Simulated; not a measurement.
## Si under changes of volume

One of the cells (13.979 Å³/atom); the others are scaled copies at fixed shape and fractional positions:

```xyz
1
Lattice="-1.6269 1.6269 1.3203 1.6269 -1.6269 1.3203 1.6269 1.6269 -1.3203" Properties=species:S:1:pos:R:3 pbc="T T T"
Si    0.0000    0.0000    0.0000
```

This isn't the form of Si at room conditions, which is diamond.

```yaml
Program: an electronic-structure code
Functional: PBE
Potentials_or_basis: built-in PAW
Cutoff: "420 eV (not typed: the program's choice for these potentials)"
k_mesh: 13 × 13 × 13
Occupations: fermi-dirac, width 0.05 eV
Spin: no spin polarisation
```

```tsv
volume (Å³/atom)	energy over the lowest point (meV/atom)	pressure (GPa)
13.140	42.07	10.9
13.420	25.47	8.2
13.699	13.34	5.8
13.979	5.30	3.5
14.258	1.01	1.5
14.538	0.00	-0.2
14.818	?	?
```

Question: What does the run at 14.818 Å³/atom give?

Answer: Energy over the lowest point 1.69 meV/atom; pressure -1.7 GPa.

Worked out: A Birch-Murnaghan fit of order 3 (a polynomial in V^(-2/3)) to the other rows has its minimum at 14.48 Å³/atom with B0 = V·E''(V) = 92 GPa and B' = 4.0 at fixed shape and positions, which overstates the stiffness. It gives 2.09 meV/atom at 14.818 Å³/atom, against the run's 1.69, and -dE/dV = -2.0 GPa, against -1.7.

Energies are extrapolated to zero smearing.

Timing: 7 timed runs behind this (PBE single point) took 0.84 to 1.2 s of wall time each (median 1.1 s), on 2 threads of Intel Xeon Platinum 8259CL (Skylake/Cascade Lake). Launch command: `dft run input.yaml --threads 2 --pin off --max-ram 5120MiB --backend cpu --events-out ev --progress --plain --runs-dir out`. The hosts were shared, and the program was a development build.
